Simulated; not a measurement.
# MnSe (F-43m): a single-point run

Wanted: a converged single-point run for MnSe (F-43m), and a check of what comes out. The structure is shown as the input types it.

Computed with an electronic-structure code (DFT PBE, scalar-relativistic, plane waves, PAW, unless a step's input says otherwise).

**1. The starting structure**

The structure is cubic, space group F-43m (No. 216). Conventional cell: a = 5.820 Å, b = 5.820 Å, c = 5.820 Å, α = 90.00°, β = 90.00°, γ = 90.00°. Around Mn (site symmetry -43m) lie 4 Se at 2.52 Å. Se (site symmetry -43m) is surrounded by 4 Mn at 2.52 Å.

Coordinates:

```cif
data_structure
_symmetry_space_group_name_H-M 'F-43m'
_symmetry_Int_Tables_number 216
_cell_length_a 5.8200
_cell_length_b 5.8200
_cell_length_c 5.8200
_cell_angle_alpha 90.000
_cell_angle_beta 90.000
_cell_angle_gamma 90.000
_cell_volume 197.14
loop_
_atom_site_label
_atom_site_type_symbol
_atom_site_symmetry_multiplicity
_atom_site_Wyckoff_symbol
_atom_site_fract_x
_atom_site_fract_y
_atom_site_fract_z
_atom_site_occupancy
Mn1 Mn 4 a 0.00000 0.00000 0.00000 1
Se1 Se 4 c 0.25000 0.25000 0.25000 1
```

**2. Running it**

Input file input.yaml:

```yaml
crystal:
  lattice:
    - [0.0, 2.9099991734, 2.9099991734]
    - [2.9099991734, 0.0, 2.9099991734]
    - [2.9099991734, 2.9099991734, 0.0]
  atoms:
    - { symbol: Mn, position: [0.0, 0.0, 0.0], spin: 5.0 }
    - { symbol: Se, position: [0.75, 0.75, 0.75] }
basis:
  ecutwfc: 420
  ecutrho_ratio: 4
kpoints:
  mp_grid: { grid: [8, 8, 8] }
hamiltonian:
  xc: pbe
scf:
  occupations: { method: gaussian, width: 0.05 }
  mixing: { algorithm: anderson, beta: 0.001, ndim: 1 }
  max_iter: 80
output:
  forces: true
  stress: true
magnetization:
  spin_polarized: true
```

The run is started by

```
> dft run input.yaml --threads 4 --pin off --max-ram 8192MiB --backend cpu --events-out ev --progress --plain --runs-dir out
```

What happens when this is run?

This run ends as converged, with warnings (stability check not made). Convergence says nothing about whether the input makes sense.

In the input, scf.mixing.algorithm is anderson; scf.mixing.beta is 0.001; scf.mixing.ndim is 1. The risk: mixing too weak. The residual crept for many cycles and then fell at once, which so weak a step can't do by itself: the program changed its mixing. Several mixing settings were changed at once, so this run can't tell how much each is to blame.

Run again and compare: delete scf.mixing.algorithm, scf.mixing.beta and scf.mixing.ndim (the default then holds).

Of two timed runs behind this (inputs of 2 atoms), the shorter took 2.3 s of wall time and the longer 11 s, on 4 threads of Arm Neoverse V2. Among them: PBE single point, 2.3 s. The hosts were shared, so the times are rough. The program was a development build.
